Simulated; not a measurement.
## BAs (F-43m), a vibration from a frozen displacement

All numbers below come from DFT PBE, scalar-relativistic, plane waves, PAW. Settings: plane waves to 420 eV, k-mesh 10×10×10 (Γ-centred), Gaussian smearing 0.05 eV. No spin polarisation. Energies are free energies at this smearing, counted from the undisturbed cell; pressure is positive in compression.

The undisturbed cell (as given, not relaxed at this level; it stands at 2.8 GPa):

```yaml
crystal:
  lattice:
    - [0.00000, 2.38850, 2.38850]
    - [2.38850, 0.00000, 2.38850]
    - [2.38850, 2.38850, 0.00000]
  atoms:
    - { symbol: B, position: [0.00000, 0.00000, 0.00000] }
    - { symbol: As, position: [0.75000, 0.75000, 0.75000] }
```

Every B atom is moved by x along the Cartesian unit vector (0.577, 0.577, 0.577); the cell and all other atoms stay fixed. The cell's volume is 27.25 Å³; the moved atoms weigh 10.810 u together and the others 74.922 u.

```
  x (Å)  ΔE (meV/cell) total force on the moved atoms along the move (eV/Å) pressure (GPa)
-0.3000        1005.93                                                7.5808         11.7798
-0.2250         528.46                                                5.1996          7.3514
-0.1500         218.20                                                3.1293          4.6046
-0.0750          50.53                                                1.3998          3.1794
 0.0000           0.00                                                0.0000          2.7690
 0.0750          42.95                                               -1.0960          3.0915
 0.1500         156.75                                               -1.8826          3.8913
 0.2250         318.72                                               -2.3608          4.9680
 0.2625         408.51                                               -2.4204          5.5320
 0.3000         501.52                                               -2.5331          6.1697
```

**Question.** What frequency belongs to this motion?

**Answer.** The force constant is k = −dF/dx = 16.639 eV/Å², from the parabola through x = -0.0750, 0 and 0.0750. In every cell the moved atoms swing against the rest, so the mass is μ = m₁m₂/(m₁ + m₂) = 9.447 u, and ν̃ = 521.5 cm⁻¹ × √(|k|/μ) = 692 cm⁻¹, at this cell's pressure of 2.8 GPa. To first order in x, and within 1 %, the force on every atom lies along the move and, within each of the two groups, in proportion to the atom's mass, so this is itself a mode at the zone centre of this cell, taken without macroscopic field (the transverse frequency in a polar insulator).

**Question.** How far does the harmonic law reach?

**Answer.** At x = -0.300 Å, kx²/2 = 748.77 meV against the computed 1005.93 meV (+34.3 %): the well stiffens in this direction at large amplitude.

The gap closes along the scan, which can put kinks into the curve.

Time and hardware: 10 of the runs behind this (PBE single point; inputs of 2 atoms) took 3.2 to 11 s of wall time each (median 8.7 s), on one thread of AMD EPYC (Zen 3). Launch command: `dft run input.yaml --threads 1 --pin off --max-ram 2560MiB --backend cpu --events-out ev --progress --plain --runs-dir out`. The hosts were shared, and the program was a development build.
